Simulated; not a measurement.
Single points with PBE, PAW, spin-restricted, at the geometries given.

Problem. Which of them gave these results: gap on the mesh 0.70 eV, pressure -0.1 GPa, largest force 0.14 eV/Å, largest positive Bader charge +1.41 e?
A.
SrGaGeH (420 eV, 7×7×5 mesh on the cell that ran, as a rule the primitive one, gaussian 0.0965 eV)
```cif
data_structure
_symmetry_space_group_name_H-M 'P3m1'
_symmetry_Int_Tables_number 156
_cell_length_a 4.2789
_cell_length_b 4.2789
_cell_length_c 5.0360
_cell_angle_alpha 90.000
_cell_angle_beta 90.000
_cell_angle_gamma 120.000
_cell_volume 79.85
loop_
_atom_site_label
_atom_site_type_symbol
_atom_site_symmetry_multiplicity
_atom_site_Wyckoff_symbol
_atom_site_fract_x
_atom_site_fract_y
_atom_site_fract_z
_atom_site_occupancy
Sr1 Sr 1 a 0.00000 0.00000 0.00000 1
H1 H 1 c 0.66667 0.33333 0.90560 1
Ge1 Ge 1 b 0.33333 0.66667 0.44020 1
Ga1 Ga 1 c 0.66667 0.33333 0.55850 1
```
B.
SrCd2P2 (420 eV, 7×7×4 mesh on the cell that ran, as a rule the primitive one, cold 0.0318 eV)
Space group P-3m1 (No. 164). a = 4.390 Å, b = 4.390 Å, c = 7.292 Å, α = 90.00°, β = 90.00°, γ = 120.00°
| atom | site | symmetry | x | y | z |
| --- | --- | --- | --- | --- | --- |
| Sr | 1a | -3m. | 0.0000 | 0.0000 | 0.0000 |
| Cd | 2d | 3m. | 0.6667 | 0.3333 | 0.6308 |
| P | 2d | 3m. | 0.6667 | 0.3333 | 0.2508 |
C.
KBiS2 (420 eV, 7×7×7 mesh on the cell that ran, as a rule the primitive one, fermi-dirac 0.0509 eV)
```cif
data_structure
_symmetry_space_group_name_H-M 'R-3m:H'
_symmetry_Int_Tables_number 166
_cell_length_a 4.1899
_cell_length_b 4.1899
_cell_length_c 22.4173
_cell_angle_alpha 90.000
_cell_angle_beta 90.000
_cell_angle_gamma 120.000
_cell_volume 340.82
loop_
_atom_site_label
_atom_site_type_symbol
_atom_site_symmetry_multiplicity
_atom_site_Wyckoff_symbol
_atom_site_fract_x
_atom_site_fract_y
_atom_site_fract_z
_atom_site_occupancy
Bi1 Bi 3 a 0.00000 0.00000 0.00000 1
K1 K 3 b 0.66667 0.33333 0.83333 1
S1 S 6 c 0.00000 0.00000 0.73773 1
```

Solution. B. The others gave SrGaGeH: gap 0.65 eV, -0.7 GPa; KBiS2: gap 1.44 eV, -1.0 GPa.

Origins: SrCd2P2, a known structure type with other elements, at an estimated volume; SrGaGeH, a database entry at a rescaled volume; KBiS2, a database entry at a rescaled volume. Caveats for one or more cells: the mesh misses a band edge that the path finds; no spin-orbit coupling, which can shift this gap by tenths of an eV.

Timing: 3 timed runs behind this (inputs of 4 to 5 atoms) needed 25 to 76 s of wall time each, on one thread (processor not recorded). The program was a development build.
